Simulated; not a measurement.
# LaSiPt: from the listed structure to its properties

Aim: for LaSiPt, find the equilibrium cell.

Program: an electronic-structure code. Level of theory: DFT PBE, scalar-relativistic, plane waves, PAW. These are calculated values, not measurements.

**Experimental background.**

From “Enhancement of density of states and suppression of superconductivity in site-disordered topological metal LaPtSi”, 2023, arxiv:2305.12721, for a powder of LaSiPt: lattice constant a 4.2494 ± 0.0004 Å; lattice constant c 14.5338 ± 0.0004 Å.

The runs below are set against these values where they give the same quantity.

## (1) The system as given

The structure is tetragonal, space group I4_1md (No. 109). The conventional cell has a = 4.270 Å, b = 4.270 Å, c = 14.611 Å, α = 90.00°, β = 90.00°, γ = 90.00°. Around La (site symmetry 2mm) lie 6 Pt at 3.19 to 3.28 Å and 6 Si at 3.24 to 3.27 Å. Around Si (site symmetry 2mm) lie 3 Pt at 2.45 Å and 6 La at 3.24 to 3.27 Å. Around Pt (site symmetry 2mm) lie 3 Si at 2.45 Å.

As a file:

```xyz
6
Lattice="-2.1349 2.1349 7.3056 2.1349 -2.1349 7.3056 2.1349 2.1349 -7.3056" Properties=species:S:1:pos:R:3 pbc="T T T"
La    0.0000    0.0000    4.8212
La    2.1349    0.0000    1.1684
Si    0.0000    0.0000   10.9530
Si    2.1349    0.0000    7.3002
Pt    0.0000    0.0000   13.4045
Pt    0.0000    2.1349    2.4461
```

Source of the structure: the Materials Project (structure only).

## (2) A first look at the start

input.yaml

```yaml
crystal:
  lattice:
    - [-2.13486249, 2.13486249, 7.30563825]
    - [2.13486249, -2.13486249, 7.30563825]
    - [2.13486249, 2.13486249, -7.30563825]
  atoms:
    - { symbol: La, position: [0.32996413, 0.32996413, 0.0] }
    - { symbol: La, position: [0.07996413, 0.57996413, 0.5] }
    - { symbol: Si, position: [0.74962576, 0.74962576, 0.0] }
    - { symbol: Si, position: [0.49962576, 0.99962576, 0.5] }
    - { symbol: Pt, position: [0.91740911, 0.91740911, 0.0] }
    - { symbol: Pt, position: [0.66740911, 0.16740911, 0.5] }
basis:
  ecutwfc: 420
kpoints:
  mp_grid: { grid: [6, 6, 6] }
hamiltonian:
  xc: pbe
scf:
  occupations: { method: gaussian, width: 0.1 }
output:
  forces: true
  stress: true
  eigenvalues: true
```

Command:

```sh
$ dft run input.yaml --threads 4 --pin off --max-ram 10240MiB --backend cpu --events-out ev --progress --plain --runs-dir out
```

What it wrote, shortened:

```text
[...]
SCF converged after 7 iterations
Free energy (F): -38824.745717 eV
[...]
E sigma→0 (E₀):  -38824.736943 eV
Entropy (-TS):   -0.017548 eV (-2.925 meV/atom)
Fermi energy:    13.427688 eV
[...]
--- Forces (eV/Å), atoms counted from 1 ---
  atom   1  La    -0.00000000     0.00000000    -0.02759708
  atom   2  La    -0.00000000     0.00000000    -0.02759708
  atom   3  Si    -0.00000000     0.00000000     0.02193324
  atom   4  Si     0.00000000     0.00000000     0.02193324
  atom   5  Pt     0.00000000     0.00000000     0.00567157
  atom   6  Pt     0.00000000    -0.00000000     0.00567157
[...]
--- Stress (GPa, compression-positive) ---
        0.755784      -0.000000       0.000000
       -0.000000       0.755784       0.000000
        0.000000      -0.000000       0.961596
  P = ⅓ Tr σ = 0.8244 GPa (8.244 kbar)
--- Band table (eV; the first three rows and the last of 30) ---
[...]
```

Run time: 6.5 s. Hardware: 4 threads of Intel Xeon at 2.70GHz, shared host; peak memory 0.52 GiB.

Read-out: pressure 0.8 GPa, largest force 0.03 eV/Å, gap on this mesh none (metal). The gap decides the next run's mesh: 12×12×12 points.

## (3) Full relaxation

Changes to input.yaml since step 2:

```diff
@@ -15,3 +15,3 @@
 kpoints:
-  mp_grid: { grid: [6, 6, 6] }
+  mp_grid: { grid: [12, 12, 12] }
 hamiltonian:
@@ -24 +24,6 @@
   eigenvalues: true
+relax:
+  adjacent_minimum: "off"
+  f_tol: 0.005
+  max_steps: 80
+  cell: { stress_tol: 0.05 }
```

Command:

```sh
$ dft run input.yaml --threads 4 --pin off --max-ram 10240MiB --backend cpu --events-out ev --progress --plain --runs-dir out
```

What it wrote:

```text
Warning: RAYON_NUM_THREADS=4 ignored (pool sized by the plan → 4); use --threads N
basis.fft_grid_basis auto: the FFT boxes are laid along the combinations [[1, 0, 1], [0, 1, 1], [0, 0, 1]] of the cell's own vectors, 4.270, 4.270 and 7.905 Å long. The dense box has 30×30×54 points. Along the cell's own vectors, as sized, it would have 54×54×54, 3.24 times as many. Of the 8 symmetry operations that the crystal satisfies within crystal.symmetry.tolerance (time reversal apart; of a slab, those that keep its plane) the dense box along the cell's own vectors carries 8, and the one as laid loses 6 of those. basis.fft_grid_basis: typed keeps the cell's own vectors: state it where this run's energies or levels are differenced outside the engine with another run's, or held beside a run that keeps those vectors.
Engine: dft, x86_64-unknown-linux-gnu
Pseudopotentials: kind: paw
Pseudopotential: La, paw, valence charge 11, recommended cutoff 420 eV (normal), La.paw
Pseudopotential: Si, paw, valence charge 4, recommended cutoff 420 eV (normal), Si.paw
Pseudopotential: Pt, paw, valence charge 18, recommended cutoff 420 eV (normal), Pt.paw
Functional definition: PBE
  parameter kappa = 0.804
  parameter beta = 0.06672455060314922
  exchange = pbe_x(kappa = kappa, mu = beta*pi^2/3)
  correlation = pbe_c(beta = beta)
Crystal: 6 atoms, lattice volume = 133.186 Å³
Basis set: ecut = 420 eV, 2585 PW (Γ), FFT grids on a1+a3, a2+a3, a3, exchange–correlation on 60×60×108 points (8 copies of the dense FFT grid, shifted against one another)
Bands: 40, of which v1, the nominal top of the filled ones, is band 33 counted from 1 (32 counted from 0)
Symmetry: 8 space group operations
Space group: I41md (ITA 109), of the structure as read, at distance tolerance 5.1e-5 Å
k-points: 163 of 1728 (time reversal used)
Non-local potential: La, projectors of the file, l = 0: 3, l = 1: 2, l = 2: 2, l = 3: 3
Non-local potential: Si, projectors of the file, l = 0: 2, l = 1: 2, l = 2: 2
Non-local potential: Pt, projectors of the file, l = 0: 3, l = 1: 2, l = 2: 2, l = 3: 1
PAW form: soft (Blöchl's): semilocal exchange-correlation on the pseudo side does not see the compensation charge
PAW one-centre angular grid: La, 590 points (default); XC on 64 Gauss nodes
PAW one-centre angular grid: Si, 110 points (default); XC on 64 Gauss nodes
PAW one-centre angular grid: Pt, 590 points (default); XC on 64 Gauss nodes
Initial density: superposition of atomic densities (neutral atoms: chi_scale 0, normalization atom), corrected by the library's trained network
Initial wavefunctions: pseudopotential atomic-orbital guess
Functional: x = pbe(κ = 0.804, μ = 0.2195149727645171), c = pbe(β = 0.06672455060314922)
SCF iter   1: F=—  HF=-38824.737073 eV  |F-HF|=—  |Δ(HF+E_count)|=         —  Δρ=3.57e-3  dr2=1.80e-2  ethr=1.77e-3  ⟨swp⟩=6.7  Hψ=27132  notcnv=0
preconditioner: auto → Kerker (q_TF=auto, 2.427 Å⁻¹)  [metal: Δε(μ)=0.008 eV  Ē_g=8.444 eV  σ=0.100 eV  W_gap=0.04  n_scr=32 (ndim 8)  ℏωp=21.8 eV  f_vac=0.000  D(μ)=3.56/eV (n_scr^D=24)]
SCF iter   2: F=—  HF=-38824.736948 eV  |F-HF|=—  |Δ(HF+E_count)|=   1.25e-4  Δρ=1.80e-3  dr2=4.73e-3  ethr=2.72e-5  ⟨swp⟩=2.1  Hψ=13168  notcnv=0
SCF iter   3: F=—  HF=-38824.736854 eV  |F-HF|=—  |Δ(HF+E_count)|=   9.43e-5  Δρ=8.62e-4  dr2=1.48e-3  ethr=7.16e-6  ⟨swp⟩=2.1  Hψ=9533  notcnv=0
SCF iter   4: F=—  HF=-38824.736704 eV  |F-HF|=—  |Δ(HF+E_count)|=   1.50e-4  Δρ=2.03e-4  dr2=9.00e-5  ethr=2.25e-6  ⟨swp⟩=2.2  Hψ=8849  notcnv=0
SCF iter   5: F=—  HF=-38824.736697 eV  |F-HF|=—  |Δ(HF+E_count)|=   6.42e-6  Δρ=5.36e-5  dr2=4.85e-6  ethr=1.36e-7  ⟨swp⟩=2.3  Hψ=10497  notcnv=0
SCF iter   6: F=—  HF=-38824.736698 eV  |F-HF|=—  |Δ(HF+E_count)|=   3.67e-7  Δρ=1.13e-5  dr2=1.45e-7  ethr=7.34e-9  ⟨swp⟩=2.2  Hψ=10699  notcnv=0
SCF iter   7: F=-38824.736698 eV  HF=-38824.736698 eV  |F-HF|=2.26e-10  |Δ(HF+E_count)|=   6.20e-8  Δρ=2.58e-6  dr2=1.06e-8  ethr=1.52e-10  ⟨swp⟩=14.3  Hψ=32039  notcnv=0
SCF 1 converged in 7 iterations: F = -38824.736698 eV  dr2 = 1.06e-8
relax step   1: F+E_penalty+E_count = -38824.73669784 eV  Δ(F+E_penalty+E_count) = +0.000e0 eV  max|allowed force component| = 9.376e-3 eV/Å  Δτ_max = 0.0000 Å  P = +0.826 GPa  Ω = 133.186 Å³  (7 SCF iters, dr2 threshold 1.00e-7 eV, accepted)
Crystal: 6 atoms, lattice volume = 134.901 Å³
Basis set: ecut = 420 eV, 2641 PW (Γ), FFT grids on a1+a3, a2+a3, a3, exchange–correlation on 60×60×108 points (8 copies of the dense FFT grid, shifted against one another)
Initial density: handed on by an earlier stage of this run
Initial wavefunctions: those handed on with the density
iter 1 solved again at ethr=1.95e-5 eV; its pass at ethr=3.10e-3 eV (dr2=1.29e-2 eV) is discarded
SCF iter   1: F=—  HF=-38824.740374 eV  |F-HF|=—  |Δ(HF+E_count)|=         —  Δρ=2.17e-3  dr2=1.37e-2  ethr=1.95e-5  ⟨swp⟩=1.1  Hψ=36959  notcnv=0
preconditioner: auto → Kerker (q_TF=auto, 2.422 Å⁻¹)  [metal: Δε(μ)=0.004 eV  Ē_g=8.410 eV  σ=0.100 eV  W_gap=0.02  n_scr=32 (ndim 8)  ℏωp=21.7 eV  f_vac=0.000  D(μ)=3.70/eV (n_scr^D=24)]
SCF iter   2: F=—  HF=-38824.737823 eV  |F-HF|=—  |Δ(HF+E_count)|=   2.55e-3  Δρ=6.40e-4  dr2=4.74e-4  ethr=1.95e-5  ⟨swp⟩=2.0  Hψ=8934  notcnv=0
SCF iter   3: F=—  HF=-38824.737754 eV  |F-HF|=—  |Δ(HF+E_count)|=   6.96e-5  Δρ=3.54e-4  dr2=1.71e-4  ethr=7.18e-7  ⟨swp⟩=2.1  Hψ=8280  notcnv=0
SCF iter   4: F=—  HF=-38824.737712 eV  |F-HF|=—  |Δ(HF+E_count)|=   4.20e-5  Δρ=4.78e-5  dr2=5.61e-6  ethr=2.59e-7  ⟨swp⟩=2.3  Hψ=11262  notcnv=0
SCF iter   5: F=-38824.737711 eV  HF=-38824.737711 eV  |F-HF|=6.42e-8  |Δ(HF+E_count)|=   8.12e-7  Δρ=1.12e-5  dr2=2.72e-7  ethr=9.09e-10  ⟨swp⟩=11.8  Hψ=40157  notcnv=0
SCF 2 converged in 5 iterations: F = -38824.737711 eV  dr2 = 2.72e-7
relax step   2: F+E_penalty+E_count = -38824.73771082 eV  Δ(F+E_penalty+E_count) = -1.013e-3 eV  max|allowed force component| = 7.610e-3 eV/Å  Δτ_max = 0.0017 Å  P = -0.550 GPa  Ω = 134.901 Å³  energy of the carried Pulay correction = -2.942e-4 eV  (5 SCF iters, dr2 threshold 6.00e-7 eV, accepted)
Crystal: 6 atoms, lattice volume = 134.202 Å³
Basis set: ecut = 420 eV, 2593 PW (Γ), FFT grids on a1+a3, a2+a3, a3, exchange–correlation on 60×60×108 points (8 copies of the dense FFT grid, shifted against one another)
iter 1 solved again at ethr=2.67e-6 eV; its pass at ethr=3.10e-3 eV (dr2=1.76e-3 eV) is discarded
SCF iter   1: F=—  HF=-38824.739524 eV  |F-HF|=—  |Δ(HF+E_count)|=         —  Δρ=8.94e-4  dr2=2.28e-3  ethr=2.67e-6  ⟨swp⟩=2.2  Hψ=36782  notcnv=0
preconditioner: auto → Kerker (q_TF=auto, 2.424 Å⁻¹)  [metal: Δε(μ)=0.001 eV  Ē_g=8.396 eV  σ=0.100 eV  W_gap=0.01  n_scr=32 (ndim 8)  ℏωp=21.7 eV  f_vac=0.000  D(μ)=3.68/eV (n_scr^D=24)]
SCF iter   2: F=—  HF=-38824.739112 eV  |F-HF|=—  |Δ(HF+E_count)|=   4.12e-4  Δρ=2.74e-4  dr2=7.92e-5  ethr=2.67e-6  ⟨swp⟩=2.0  Hψ=8958  notcnv=0
SCF iter   3: F=—  HF=-38824.739103 eV  |F-HF|=—  |Δ(HF+E_count)|=   9.18e-6  Δρ=1.43e-4  dr2=2.91e-5  ethr=1.20e-7  ⟨swp⟩=2.1  Hψ=8667  notcnv=0
SCF iter   4: F=—  HF=-38824.739095 eV  |F-HF|=—  |Δ(HF+E_count)|=   7.49e-6  Δρ=2.13e-5  dr2=1.02e-6  ethr=4.41e-8  ⟨swp⟩=2.0  Hψ=10009  notcnv=0
SCF iter   5: F=-38824.739095 eV  HF=-38824.739095 eV  |F-HF|=1.28e-7  |Δ(HF+E_count)|=   2.12e-7  Δρ=1.20e-5  dr2=1.79e-7  ethr=9.09e-10  ⟨swp⟩=10.2  Hψ=34230  notcnv=0
SCF 3 converged in 5 iterations: F = -38824.739095 eV  dr2 = 1.79e-7
relax step   3: F+E_penalty+E_count = -38824.73909503 eV  Δ(F+E_penalty+E_count) = -1.384e-3 eV  max|allowed force component| = 3.289e-3 eV/Å  Δτ_max = 0.0010 Å  P = -0.005 GPa  Ω = 134.202 Å³  energy of the carried Pulay correction = -1.747e-4 eV  (5 SCF iters, dr2 threshold 6.00e-7 eV, accepted)
Initial wavefunctions: pseudopotential atomic-orbital guess (no wavefunctions were taken with the density)
iter 1 solved again at ethr=8.66e-7 eV; its pass at ethr=3.10e-3 eV (dr2=5.72e-4 eV) is discarded
SCF iter   1: F=—  HF=-38824.739252 eV  |F-HF|=—  |Δ(HF+E_count)|=         —  Δρ=2.89e-5  dr2=2.53e-7  ethr=8.66e-7  ⟨swp⟩=3.1  Hψ=45147  notcnv=0
eigensolver tolerance schedule: the retry pair's looser diagonalisation over-reported the residual by 2257.18 of it (diagonalisation noise at 1.71 of the residual, at the tolerance the schedule requests for it); recorded, not acted on — ethr = c·dr2/N_el stays at c = 1.0e-1
preconditioner: auto → Kerker (q_TF=auto, 2.424 Å⁻¹)  [metal: Δε(μ)=0.001 eV  Ē_g=8.405 eV  σ=0.100 eV  W_gap=0.01  n_scr=32 (ndim 8)  ℏωp=21.7 eV  f_vac=0.000  D(μ)=3.67/eV (n_scr^D=24)]
SCF iter   2: F=—  HF=-38824.739262 eV  |F-HF|=—  |Δ(HF+E_count)|=   1.00e-5  Δρ=1.37e-5  dr2=4.12e-8  ethr=3.84e-10  ⟨swp⟩=3.1  Hψ=15366  notcnv=0
SCF iter   3: F=—  HF=-38824.739263 eV  |F-HF|=—  |Δ(HF+E_count)|=   1.03e-6  Δρ=4.60e-6  dr2=1.05e-8  ethr=6.24e-11  ⟨swp⟩=2.1  Hψ=7121  notcnv=0
SCF iter   4: F=—  HF=-38824.739263 eV  |F-HF|=—  |Δ(HF+E_count)|=   1.17e-7  Δρ=7.83e-7  dr2=1.31e-9  ethr=1.59e-11  ⟨swp⟩=2.5  Hψ=11880  notcnv=0
SCF iter   5: F=-38824.739263 eV  HF=-38824.739263 eV  |F-HF|=1.46e-11  |Δ(HF+E_count)|=   1.18e-9  Δρ=1.02e-7  dr2=1.88e-11  ethr=1.00e-12  ⟨swp⟩=10.2  Hψ=35495  notcnv=0
SCF 4 converged in 5 iterations: F = -38824.739263 eV  dr2 = 1.88e-11
relax step   4: F+E_penalty+E_count = -38824.73926344 eV  Δ(F+E_penalty+E_count) = -1.684e-4 eV  max|allowed force component| = 3.286e-3 eV/Å  Δτ_max = 0.0000 Å  P = -0.005 GPa  Ω = 134.202 Å³  stress off target by 1.76e-2 GPa  SCF on the basis re-selected at this cell (its energy is not comparable with the rows above)  (5 SCF iters)
basis re-selected at this cell: Δ(F+E_penalty+E_count) = -1.684e-4 eV, ΔP = -0.000 GPa vs the last step (what re-selecting the basis moved, of the pressure what is left beyond the Pulay correction that the steps carried, after the strain that the cell walked since its last selection, with what the two solves' SCF thresholds leave and, on support functions, any second-order correction that the steps lacked; it is no measure of the basis error at this ecutwfc). This SCF's stress stands 1.76e-2 GPa from its target on what of the cell is left free (relax.cell.stress_tol is 5.00e-2 GPa) and its largest allowed force component is 3.29e-3 eV/Å (relax.f_tol is 5.00e-3 eV/Å): within both
SCF converged after 5 iterations
Free energy (F): -38824.739263 eV
Harris-Foulkes:  -38824.739263 eV  (|F-HF|=1.46e-11)
Internal energy: -38824.720915 eV  (E = F + TS)
E sigma→0 (E₀):  -38824.730089 eV
Entropy (-TS):   -0.018348 eV (-3.058 meV/atom)
Fermi energy:    13.273859 eV
--- Per-component energies (eV) ---
  E_band       = -598.193881
  E_kinetic    = 1743.331535
  E_local      = -5658.225751  (includes V_loc(G=0)·N_el)
  E_nonlocal   = 639.089663
  E_hartree    = 2193.804277
  E_xc         = -915.746094
  E_vxc        = -998.323158  (∫ρ·V_xc dr)
  E_paw        = -30766.937853  (= ΣΔE_a)
  E_vpaw       = -711.675380  (= ΣTr[D̂ρ^β])
  E_aug_tail   = 0.000408  (compensation charges beyond the density's cutoff)
  E_ewald      = -6060.037099
  E_smearing   = -0.018348  (= −TS)
  E_closure    = -0.000000  (closes the sum)
  Σ components = -38824.739263   (vs F -38824.739263, Δ=0.00e0)
--- Forces (eV/Å), atoms counted from 1 ---
  atom   1  La    -0.00000000     0.00000000    -0.00000376
  atom   2  La    -0.00000000    -0.00000000    -0.00000376
  atom   3  Si    -0.00000000    -0.00000000    -0.00328229
  atom   4  Si     0.00000000    -0.00000000    -0.00328229
  atom   5  Pt     0.00000000    -0.00000000     0.00328617
  atom   6  Pt     0.00000000     0.00000000     0.00328617
  max |Σ_I F_I| component: 2.42e-7 eV/Å
--- Stress (GPa, compression-positive) ---
       -0.016461       0.000000       0.000000
        0.000000      -0.016461      -0.000000
        0.000000       0.000000       0.017582
  P = ⅓ Tr σ = -0.0051 GPa (-0.051 kbar)
--- Band table (eV; the first three rows and the last of 163) ---
  k-point 0: bands = ["-85.2403", "-85.2402", "-39.5213", "-39.5195", "-39.5146", "-39.5146", "-39.3588", "-39.3588", "-19.1488", "-19.1142", "-3.2226", "-2.8146", "-2.8146", "-2.7667", "-2.7667", "-2.7478", "3.8915", "5.5210", "8.1197", "8.3619", "8.9608", "8.9608", "9.4262", "9.5444", "9.8225", "9.8676", "9.8676", "10.0796", "10.4412", "12.8535", "12.8535", "13.5179", "13.6337", "13.6337", "13.8844", "14.0228", "15.3383", "15.3383", "15.4196", "15.4840"]
  k-point 1: bands = ["-85.2403", "-85.2402", "-39.5213", "-39.5195", "-39.5147", "-39.5147", "-39.3589", "-39.3589", "-19.1460", "-19.1129", "-3.2056", "-2.8430", "-2.8325", "-2.7979", "-2.7858", "-2.7416", "4.0286", "5.5263", "8.1750", "8.4061", "8.8789", "9.0162", "9.4566", "9.4984", "9.7229", "9.8990", "10.0463", "10.0771", "10.4096", "12.4188", "12.7543", "13.3039", "13.3479", "13.9189", "14.1359", "14.2091", "15.2463", "15.3253", "15.4144", "15.4682"]
  k-point 2: bands = ["-85.2403", "-85.2402", "-39.5211", "-39.5196", "-39.5149", "-39.5149", "-39.3590", "-39.3590", "-19.1383", "-19.1095", "-3.1605", "-2.9120", "-2.8790", "-2.8645", "-2.8343", "-2.7408", "4.3749", "5.5407", "8.2557", "8.5261", "8.7317", "9.1965", "9.4200", "9.5014", "9.7649", "9.9176", "10.0318", "10.1350", "10.5047", "11.9262", "12.1620", "12.8325", "13.2846", "13.9456", "14.4730", "14.7090", "15.0483", "15.2921", "15.3357", "15.4027"]
  k-point 162: bands = ["-85.2403", "-85.2403", "-39.5204", "-39.5204", "-39.5147", "-39.5147", "-39.3588", "-39.3588", "-19.1315", "-19.1315", "-2.9972", "-2.9972", "-2.8302", "-2.8302", "-2.7506", "-2.7506", "4.6141", "4.6141", "8.2519", "8.2519", "8.8662", "8.8662", "9.5692", "9.5692", "9.9466", "9.9466", "9.9977", "9.9977", "11.6385", "11.6385", "12.8547", "12.8547", "13.6339", "13.6339", "14.0570", "14.0570", "15.3475", "15.3475", "15.4912", "15.4912"]
--- Relaxed structure (3 steps of the walk, 3 accepted, 1 SCFs on fresh bases) ---
  F+E_penalty+E_count = -38824.73926344 eV   max|allowed force component| = 3.286e-3 eV/Å   (the final SCF, on the basis selected at the relaxed cell)
  cell:  # Å, volume = 134.2018 Å³
    - [-2.140892906618343, 2.140892906618343, 7.319954734026107]
    - [2.140892906618343, -2.140892906618343, 7.319954734026107]
    - [2.140892906618343, 2.140892906618343, -7.319954734026107]
  atoms:
    - { symbol: La, position: [0.32996672051942866, 0.32996672051942866, 1.93596962182313e-34] }
    - { symbol: La, position: [0.07996672051942863, 0.5799667205194287, 0.5] }
    - { symbol: Si, position: [0.749581709640726, 0.749581709640726, 6.307263325220896e-34] }
    - { symbol: Si, position: [0.49958170964072574, 0.9995817096407258, 0.5] }
    - { symbol: Pt, position: [0.9174505698398456, 0.9174505698398456, -4.252733359663453e-34] }
    - { symbol: Pt, position: [0.6674505698398455, 0.16745056983984552, 0.5] }
```

It took 2.2 min on 4 threads of Intel Xeon at 2.70GHz, shared host; peak memory 0.99 GiB.

Step by step:

```csv
step,E - E(step 1) (eV/cell),largest force component (eV/Å),pressure (GPa),volume (Å³)
1,0.0000,0.0094,0.83,133.19
2,-0.0010,0.0076,-0.55,134.90
3,-0.0024,0.0033,0.00,134.20
4,-0.0026,0.0033,-0.01,134.20
```

Step 1 is the start. Step 4 repeats the geometry before it on a plane-wave basis chosen anew for that cell, so its energy need not be comparable with the rows above.

Lengths and angles in the start's conventional setting:

|  | before | after | change |
| --- | --- | --- | --- |
| a (Å) | 4.270 | 4.282 | +0.3 % |
| b (Å) | 4.270 | 4.282 | +0.3 % |
| c (Å) | 14.611 | 14.640 | +0.2 % |
| volume (Å³/atom) | 22.20 | 22.37 | +0.8 % |
| shortest distance (Å) | 2.450 | 2.455 | +0.2 % |
| space group (0.01 Å) | I4_1md | I4_1md | same |

Forces and stress were held to the start's 8 operations: a distortion of lower symmetry was not tested.

## (4) Results

| quantity | value |
| --- | --- |
| relaxed cell (conventional) | a = 4.282 Å, b = 4.282 Å, c = 14.640 Å, α = 90.00°, β = 90.00°, γ = 90.00° |
| space group (0.01 Å) | I4_1md (No. 109) |
| volume | 22.37 Å³/atom |

In words: The cell grew by 0.8 % in volume on relaxing. Against the measured lattice constant a of LaSiPt, 4.2494 Å (powder; quoted in “Enhancement of density of states and suppression of superconductivity in site-disordered topological metal LaPtSi”, 2023, arxiv:2305.12721), the calculated 4.282 Å is off by +0.8 %. Against the measured lattice constant c of LaSiPt, 14.5338 Å (powder; quoted in “Enhancement of density of states and suppression of superconductivity in site-disordered topological metal LaPtSi”, 2023, arxiv:2305.12721), the calculated 14.640 Å is off by +0.7 %. That is the cell relaxed with PBE, without thermal expansion or zero-point motion. Spin-orbit coupling is left out for La, Pt.
